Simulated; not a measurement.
# Hf: one cell under several functionals

How much do pressure and electronic structure of Hf hang on the functional? The cell is held and solved under LDA, PBEsol, r²SCAN. Some runs scale the volume too.

Method: DFT, scalar-relativistic, functionals as named in each step.

### 1 The structure to begin with

Symmetry: Im-3m, No. 229, cubic system. Conventional cell: a = 3.610 Å, b = 3.610 Å, c = 3.610 Å, α = 90.00°, β = 90.00°, γ = 90.00°. Hf (site symmetry m-3m) has 8 Hf at 3.13 Å in its first shell of neighbours.

Coordinates:

```cif
data_structure
_symmetry_space_group_name_H-M 'Im-3m'
_symmetry_Int_Tables_number 229
_cell_length_a 3.6100
_cell_length_b 3.6100
_cell_length_c 3.6100
_cell_angle_alpha 90.000
_cell_angle_beta 90.000
_cell_angle_gamma 90.000
_cell_volume 47.05
loop_
_atom_site_label
_atom_site_type_symbol
_atom_site_symmetry_multiplicity
_atom_site_Wyckoff_symbol
_atom_site_fract_x
_atom_site_fract_y
_atom_site_fract_z
_atom_site_occupancy
Hf1 Hf 2 a 0.00000 0.00000 0.00000 1
```

The file gives the conventional cell by its symmetry; the runs use the cell typed in the input.

### 2 LDA, LAPW

File input.yaml:

```yaml
crystal:
  lattice:
    - [-1.805, 1.805, 1.805]
    - [1.805, -1.805, 1.805]
    - [1.805, 1.805, -1.805]
  atoms:
    - { symbol: Hf, position: [0.0, 0.0, 0.0] }
kpoints:
  mp_grid: { grid: [16, 16, 16] }
  band_path:
    path:
      - [0.0, 0.0, 0.0]
      - [0.5, -0.5, 0.5]
      - [0.0, 0.0, 0.5]
      - [0.0, 0.0, 0.0]
      - [0.25, 0.25, 0.25]
      - [0.5, -0.5, 0.5]
      - [0.25, 0.25, 0.25]
      - [0.0, 0.0, 0.5]
    npoints: 5
scf:
  occupations: { method: fermi_dirac, width: 0.08 }
hamiltonian:
  xc: lda
  pseudopotentials: { kind: all_electron, lapw: { basis_error: 0.001 } }
output:
  forces: true
  stress: true
  eigenvalues: true
```

Run with:

```console
> dft run input.yaml --threads 1 --pin off --max-ram 2048MiB --backend cpu --events-out ev --progress --plain --runs-dir out
```

### 3 LDA, PAW

input.yaml: that of step 2 with these lines changed.

```diff
@@ -24,3 +24,3 @@
   xc: lda
-  pseudopotentials: { kind: all_electron, lapw: { basis_error: 0.001 } }
+  pseudopotentials: { kind: paw }
 output:
@@ -29 +29,2 @@
   eigenvalues: true
+  efg: { contact_densities: true }
```

### 4 PBEsol, LAPW

input.yaml: that of step 3 with these lines changed.

```diff
@@ -23,4 +23,4 @@
 hamiltonian:
-  xc: lda
-  pseudopotentials: { kind: paw }
+  xc: pbesol
+  pseudopotentials: { kind: all_electron, lapw: { basis_error: 0.001 } }
 output:
@@ -29,2 +29 @@
   eigenvalues: true
-  efg: { contact_densities: true }
```

### 5 PBEsol, PAW

input.yaml: that of step 4 with these lines changed.

```diff
@@ -24,3 +24,3 @@
   xc: pbesol
-  pseudopotentials: { kind: all_electron, lapw: { basis_error: 0.001 } }
+  pseudopotentials: { kind: paw }
 output:
@@ -29 +29,6 @@
   eigenvalues: true
+  efg: { contact_densities: true }
+  write_density: true
+  write_potential: true
+  elf: true
+  volumetric_format: npy
```

### 6 r²SCAN, LAPW

input.yaml: that of step 5 with these lines changed.

```diff
@@ -23,4 +23,4 @@
 hamiltonian:
-  xc: pbesol
-  pseudopotentials: { kind: paw }
+  xc: r2scan
+  pseudopotentials: { kind: all_electron, lapw: { basis_error: 0.001 } }
 output:
@@ -29,6 +29 @@
   eigenvalues: true
-  efg: { contact_densities: true }
-  write_density: true
-  write_potential: true
-  elf: true
-  volumetric_format: npy
```

### 7 r²SCAN, PAW

input.yaml: that of step 6 with these lines changed.

```diff
@@ -24,3 +24,3 @@
   xc: r2scan
-  pseudopotentials: { kind: all_electron, lapw: { basis_error: 0.001 } }
+  pseudopotentials: { kind: paw }
 output:
@@ -29 +29,2 @@
   eigenvalues: true
+  efg: { contact_densities: true }
```

### 8 r²SCAN, LAPW, volume × 0.96

File input.yaml:

```yaml
crystal:
  lattice:
    - [-1.7806051177, 1.7806051177, 1.7806051177]
    - [1.7806051177, -1.7806051177, 1.7806051177]
    - [1.7806051177, 1.7806051177, -1.7806051177]
  atoms:
    - { symbol: Hf, position: [0.0, 0.0, 0.0] }
kpoints:
  mp_grid: { grid: [16, 16, 16] }
scf:
  occupations: { method: fermi_dirac, width: 0.08 }
hamiltonian:
  xc: r2scan
  pseudopotentials: { kind: all_electron, lapw: { basis_error: 0.001 } }
output:
  forces: true
  stress: true
  eigenvalues: true
```

### 9 r²SCAN, PAW, volume × 0.96

input.yaml: that of step 8 with these lines changed.

```diff
@@ -13,3 +13,3 @@
   xc: r2scan
-  pseudopotentials: { kind: all_electron, lapw: { basis_error: 0.001 } }
+  pseudopotentials: { kind: paw }
 output:
@@ -18 +18,2 @@
   eigenvalues: true
+  efg: { contact_densities: true }
```

(Steps that only read results are left out.)

Before running it: what results should come out? Wanted: pressure, LDA; pressure, PBEsol; pressure, r²SCAN; pressure, r²SCAN, LAPW, volume × 0.96.

**Answer**, as computed:

| quantity | value |
| --- | --- |
| pressure, LDA (LAPW) | -12.53 GPa |
| pressure, PBEsol (LAPW) | -8.89 GPa |
| pressure, r²SCAN (LAPW) | -5.32 GPa |
| pressure, r²SCAN, LAPW, volume × 0.96 | -1.69 GPa |

In words: At the same cell the pressure rises in the order LDA (-12.5 GPa) < PBEsol (-8.9 GPa) < r²SCAN (-5.3 GPa) (LAPW): the lower it is, the smaller the cell that the functional wants. A straight line through the two r²SCAN volumes puts zero pressure near 22.15 Å³/atom. Over the pairs set side by side here (LDA, PBEsol, r²SCAN, r²SCAN), PAW stays within 0.02 GPa of LAPW. Spin-orbit coupling is left out, though the cell holds Hf; in elements this heavy it can shift bands and gaps by tenths of an eV.

Timing: 8 timed runs behind this took 5 to 18 s of wall time each (median 12 s), on one thread of Arm Neoverse V2. The hosts were shared, and the program was a development build.
